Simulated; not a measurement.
# InNi3N (Pm-3m): a series of runs, part 2 of 2

The steps go on from the part before.

## 3. Band structure, r2SCAN+U, collinear spin, ferromagnetic start

File input.yaml:

```yaml
crystal:
  lattice:
    - [3.83985571, 0.0, 0.0]
    - [0.0, 3.83985571, 0.0]
    - [0.0, 0.0, 3.83985571]
  atoms:
    - { symbol: In, position: [0.0, 0.0, 0.0] }
    - { symbol: Ni, position: [0.0, 0.5, 0.5], spin: 1.0 }
    - { symbol: Ni, position: [0.5, 0.0, 0.5], spin: 1.0 }
    - { symbol: Ni, position: [0.5, 0.5, 0.0], spin: 1.0 }
    - { symbol: "N", position: [0.5, 0.5, 0.5] }
hamiltonian:
  xc: r2scan
  pseudopotentials: { kind: paw }
  hubbard: { sites: [{ species: Ni, l: d, u_eff: 1.0 }] }
magnetization:
  spin_polarized: true
kpoints:
  mp_grid: { grid: [7, 7, 7] }
  band_path:
    path:
      - [[0.0, 0.0, 0.0], [0.0, 0.5, 0.0], [0.5, 0.5, 0.0], [0.0, 0.0, 0.0], [0.5, 0.5, 0.5], [0.0, 0.5, 0.0]]
      - [[0.5, 0.5, 0.0], [0.5, 0.5, 0.5]]
    npoints: 14
scf:
  occupations: { method: fermi_dirac, width: 0.05 }
  n_extra_bands: 12
output:
  forces: true
  stress: true
  eigenvalues: true
  fatbands: false
  write_density: true
  write_potential: true
  elf: true
  volumetric_format: npy
```

Potentials or basis: built-in PAW.

The run is started by

```console
$ dft run input.yaml --threads 2 --pin off --max-ram 5632MiB --backend cpu --events-out ev --progress --plain --runs-dir out
```

The program printed:

```text
Warning: RAYON_NUM_THREADS=2 ignored (pool sized by the plan → 2); use --threads N
In: projections on atomic orbitals take those of the free atom [Kr] 4d10 5s2 5p1, of charge +0.00 (hamiltonian.pseudopotentials.projection_atoms); the dataset's partial waves leave at most 3.8e-6 of an orbital's norm unspanned inside its sphere
Ni: projections on atomic orbitals take those of the free atom [Ne] 3s2 3p6 3d8 4s2, of charge +0.00 (hamiltonian.pseudopotentials.projection_atoms); the dataset's partial waves leave at most 1.6e-6 of an orbital's norm unspanned inside its sphere
N: projections on atomic orbitals take those of the free atom [He] 2s2 2p3, of charge +0.00 (hamiltonian.pseudopotentials.projection_atoms); the dataset's partial waves leave at most 9.3e-9 of an orbital's norm unspanned inside its sphere
scf.n_extra_bands = 12 over 36 filled bands (N_el = 72.0): the run solves 48 bands
Engine: dft, aarch64-unknown-linux-gnu
Pseudopotentials: kind: paw
Pseudopotential: In, paw, valence charge 13, recommended cutoff 500 eV (meta_gga), In.paw
[... 100 lines left out ...]
        0.000000      -0.536839       0.000000
        0.000000       0.000000      -0.536839
  P = ⅓ Tr σ = -0.5368 GPa (-5.368 kbar)
--- Band table (eV; the first three rows and the last of 40) ---
  k-point 0 ↑: bands = ["-89.6287", "-89.6180", "-89.6180", "-48.9082", "-48.9082", "-48.9082", "-48.4220", "-48.4220", "-48.4220", "-48.4155", "-48.4155", "-48.4155", "-0.9484", "1.4883", "1.4883", "1.5904", "1.5904", "1.5904", "7.7727", "11.7450", "11.7450", "11.7450", "13.3546", "13.3546", "13.3546", "13.6910", "13.6910", "15.3232", "15.3232", "15.3232", "15.4979", "15.4979", "15.8396", "15.8396", "15.8396", "16.0736", "18.2129", "19.6727", "19.6727", "19.6727", "22.4119", "22.4119", "26.8998", "27.8091", "27.8091", "27.8091", "32.0418", "32.0418"]
  k-point 1 ↑: bands = ["-89.6282", "-89.6185", "-89.6180", "-48.9080", "-48.9080", "-48.9079", "-48.4225", "-48.4218", "-48.4218", "-48.4159", "-48.4159", "-48.4156", "-0.8663", "1.4938", "1.5154", "1.5878", "1.5878", "1.5923", "7.8516", "11.2813", "11.6447", "11.6447", "13.3718", "13.4361", "13.4361", "13.6026", "13.7988", "15.2567", "15.2567", "15.2946", "15.4457", "15.4942", "15.8398", "15.8711", "15.8711", "16.0012", "18.3143", "19.0554", "19.9421", "19.9421", "22.4837", "23.4322", "26.9090", "27.2754", "27.2754", "27.6681", "31.7111", "31.7111"]
  k-point 2 ↑: bands = ["-89.6269", "-89.6197", "-89.6180", "-48.9076", "-48.9076", "-48.9073", "-48.4236", "-48.4212", "-48.4212", "-48.4171", "-48.4171", "-48.4159", "-0.6705", "1.5063", "1.5759", "1.5820", "1.5820", "1.5966", "7.9453", "10.7206", "11.4596", "11.4596", "13.0407", "13.4124", "13.5419", "13.5419", "14.0876", "15.0839", "15.1596", "15.1596", "15.2284", "15.4732", "15.8043", "15.8401", "15.9656", "15.9656", "18.5468", "18.6118", "20.5577", "20.5577", "22.7265", "25.1384", "25.3741", "26.2854", "26.2854", "29.6266", "30.7532", "31.2732"]
  k-point 19 ↓: bands = ["-89.6221", "-89.6216", "-89.6216", "-48.9618", "-48.8789", "-48.8789", "-48.4444", "-48.4441", "-48.4441", "-48.3961", "-48.3961", "-48.3958", "0.3313", "1.4959", "1.4959", "1.5230", "1.7071", "1.7071", "9.1379", "9.1964", "9.1964", "10.7151", "13.7049", "13.9787", "13.9787", "14.4425", "14.4425", "14.5264", "14.6649", "14.6649", "14.7989", "15.5917", "15.5917", "15.8777", "16.0604", "16.0604", "17.7670", "17.7670", "17.9023", "19.0781", "24.2898", "24.9713", "24.9713", "27.6640", "33.1866", "33.1866", "34.0877", "34.2808"]
Occupation matrices written to <dir>
```

bands.tsv:

```text
[... 103 lines left out ...]
```

It took 30 s on 2 threads of Arm Neoverse V2, shared host; peak memory 0.71 GiB.

Results:

* Free energy: -23531.8287 eV
* Pressure: -0.5 GPa
* Band gap on the k mesh: none (metal or under the smearing width)
* Net moment: 0.00 μB per cell
* Absolute moment: 0.00 μB per cell

Levels at the corners of the path, in eV from the Fermi level:
Spin up:
| point | band 32 | band 33 | band 34 | band 35 | band 36 | band 37 | band 38 | band 39 | band 40 | band 41 |
| --- | --- | --- | --- | --- | --- | --- | --- | --- | --- | --- |
| Γ | -1.51 | -1.17 | -1.17 | -1.17 | -0.94 | 1.20 | 2.66 | 2.66 | 2.66 | 5.40 |
| X | -1.67 | -1.40 | -1.17 | -0.93 | -0.93 | 1.41 | 1.82 | 4.16 | 4.16 | 6.48 |
| M | -1.59 | -1.48 | -1.00 | -0.69 | -0.69 | -0.21 | 3.54 | 3.61 | 3.61 | 7.03 |
| Γ | -1.51 | -1.17 | -1.17 | -1.17 | -0.94 | 1.20 | 2.66 | 2.66 | 2.66 | 5.40 |
| R | -1.44 | -1.44 | -1.14 | -1.14 | -1.14 | 0.67 | 0.67 | 0.67 | 1.58 | 8.14 |
| X | -1.67 | -1.40 | -1.17 | -0.93 | -0.93 | 1.41 | 1.82 | 4.16 | 4.16 | 6.48 |
| M | -1.59 | -1.48 | -1.00 | -0.69 | -0.69 | -0.21 | 3.54 | 3.61 | 3.61 | 7.03 |
| R | -1.44 | -1.44 | -1.14 | -1.14 | -1.14 | 0.67 | 0.67 | 0.67 | 1.58 | 8.14 |
Spin down:
| point | band 33 | band 34 | band 35 | band 36 | band 37 | band 38 | band 39 | band 40 |
| --- | --- | --- | --- | --- | --- | --- | --- | --- |
| Γ | -1.17 | -1.17 | -1.17 | -0.94 | 1.20 | 2.66 | 2.66 | 2.66 |
| X | -1.40 | -1.17 | -0.93 | -0.93 | 1.41 | 1.82 | 4.16 | 4.16 |
| M | -1.48 | -1.00 | -0.69 | -0.69 | -0.21 | 3.54 | 3.61 | 3.61 |
| Γ | -1.17 | -1.17 | -1.17 | -0.94 | 1.20 | 2.66 | 2.66 | 2.66 |
| R | -1.44 | -1.14 | -1.14 | -1.14 | 0.67 | 0.67 | 0.67 | 1.58 |
| X | -1.40 | -1.17 | -0.93 | -0.93 | 1.41 | 1.82 | 4.16 | 4.16 |
| M | -1.48 | -1.00 | -0.69 | -0.69 | -0.21 | 3.54 | 3.61 | 3.61 |
| R | -1.44 | -1.14 | -1.14 | -1.14 | 0.67 | 0.67 | 0.67 | 1.58 |

Eigenvalues of the final occupation matrices:
```tsv
site	spin	trace	eigenvalues
site 1	1	4.43	0.68 0.90 0.95 0.95 0.95
site 1	2	4.43	0.68 0.90 0.95 0.95 0.95
site 2	1	4.43	0.68 0.90 0.95 0.95 0.95
site 2	2	4.43	0.68 0.90 0.95 0.95 0.95
site 3	1	4.43	0.68 0.90 0.95 0.95 0.95
site 3	2	4.43	0.68 0.90 0.95 0.95 0.95
```

Caveat: the magnetic or orbital state may not be the lowest; spin-orbit coupling is left out, which moves the levels of the heavy elements; the PAW data sets come from PBE, with cores solved anew for the run's functional, which leaves a small shift of forces and pressure; the starting moments weren't kept. The state reached can hang on the start; a lower one may exist.

## 4. Band structure, r2SCAN+U, collinear spin, ferromagnetic start

Edit input.yaml of step 3 so:

```diff
@@ -14,3 +14,3 @@
   pseudopotentials: { kind: paw }
-  hubbard: { sites: [{ species: Ni, l: d, u_eff: 1.0 }] }
+  hubbard: { sites: [{ species: Ni, l: d, u_eff: 2.0 }] }
 magnetization:
@@ -32,5 +32 @@
   fatbands: false
-  write_density: true
-  write_potential: true
-  elf: true
-  volumetric_format: npy
```

The run is started by

```console
$ dft run input.yaml --threads 2 --pin off --max-ram 5632MiB --backend cpu --events-out ev --progress --plain --runs-dir out
```

It took 29 s on 2 threads of Arm Neoverse V2, shared host; peak memory 0.71 GiB.

Results (log left out):

| Property | Result |
| --- | --- |
| Free energy | -23530.4928 eV |
| Pressure | -0.6 GPa |
| Band gap on the k mesh | none (metal or under the smearing width) |
| Net moment | 0.00 μB per cell |
| Absolute moment | 0.00 μB per cell |

Levels at the corners of the path, in eV from the Fermi level:
Spin up:
```
point  band 32  band 33  band 34  band 35  band 36  band 37  band 38  band 39  band 40  band 41
    Γ    -1.41    -1.33    -1.33    -1.33    -1.09     1.35     2.79     2.79     2.79     5.56
    X    -1.72    -1.38    -1.33    -1.00    -1.00     1.56     1.96     4.27     4.27     6.63
    M    -1.59    -1.47    -1.06    -0.80    -0.80    -0.25     3.71     3.75     3.75     7.14
    Γ    -1.41    -1.33    -1.33    -1.33    -1.09     1.35     2.79     2.79     2.79     5.56
    R    -1.55    -1.55    -1.29    -1.29    -1.29     0.70     0.70     0.70     1.61     8.31
    X    -1.72    -1.38    -1.33    -1.00    -1.00     1.56     1.96     4.27     4.27     6.63
    M    -1.59    -1.47    -1.06    -0.80    -0.80    -0.25     3.71     3.75     3.75     7.14
    R    -1.55    -1.55    -1.29    -1.29    -1.29     0.70     0.70     0.70     1.61     8.31
```
Spin down:
```tsv
point	band 34	band 35	band 36	band 37	band 38	band 39
Γ	-1.33	-1.33	-1.09	1.35	2.79	2.79
X	-1.33	-1.00	-1.00	1.56	1.96	4.27
M	-1.06	-0.80	-0.80	-0.25	3.71	3.75
Γ	-1.33	-1.33	-1.09	1.35	2.79	2.79
R	-1.29	-1.29	-1.29	0.70	0.70	0.70
X	-1.33	-1.00	-1.00	1.56	1.96	4.27
M	-1.06	-0.80	-0.80	-0.25	3.71	3.75
R	-1.29	-1.29	-1.29	0.70	0.70	0.70
```

Eigenvalues of the final occupation matrices:
| site | spin | trace | eigenvalues |
| --- | --- | --- | --- |
| site 1 | 1 | 4.44 | 0.68 0.91 0.95 0.95 0.96 |
| site 1 | 2 | 4.44 | 0.68 0.91 0.95 0.95 0.96 |
| site 2 | 1 | 4.44 | 0.68 0.91 0.95 0.95 0.96 |
| site 2 | 2 | 4.44 | 0.68 0.91 0.95 0.95 0.96 |
| site 3 | 1 | 4.44 | 0.68 0.91 0.95 0.95 0.96 |
| site 3 | 2 | 4.44 | 0.68 0.91 0.95 0.95 0.96 |

Caveat: the magnetic or orbital state may not be the lowest; spin-orbit coupling is left out, which moves the levels of the heavy elements; the PAW data sets come from PBE, with cores solved anew for the run's functional, which leaves a small shift of forces and pressure; the starting moments weren't kept.

## 5. Overview

| level | U | hubbard projectors | double counting | gap on the mesh (eV) | pressure (GPa) | moment (μB) |
| --- | --- | --- | --- | --- | --- | --- |
| r2SCAN | - | - | - | none | -0.4 | 0.00 |
| r2SCAN+U | Ni d U = 1 eV | ortho-atomic (the default) | fll (the default) | none | -0.5 | 0.00 |
| r2SCAN+U | Ni d U = 2 eV | ortho-atomic (the default) | fll (the default) | none | -0.6 | 0.00 |

Alike in all rows: task band structure; potentials or basis built-in PAW; spin collinear, ferromagnetic start; cell as given; k mesh 7 × 7 × 7; cutoff (eV) 500; smearing fermi-dirac 0.05 eV.

Every run on the cell as given and a fine mesh finds a metal.

Caveats: the magnetic or orbital state may not be the lowest; spin-orbit coupling is left out, which moves the levels of the heavy elements; the PAW data sets come from PBE, with cores solved anew for the run's functional, which leaves a small shift of forces and pressure; the starting moments weren't kept.

Total energies depend on the potentials used, so only differences within one code and one set of settings carry meaning.
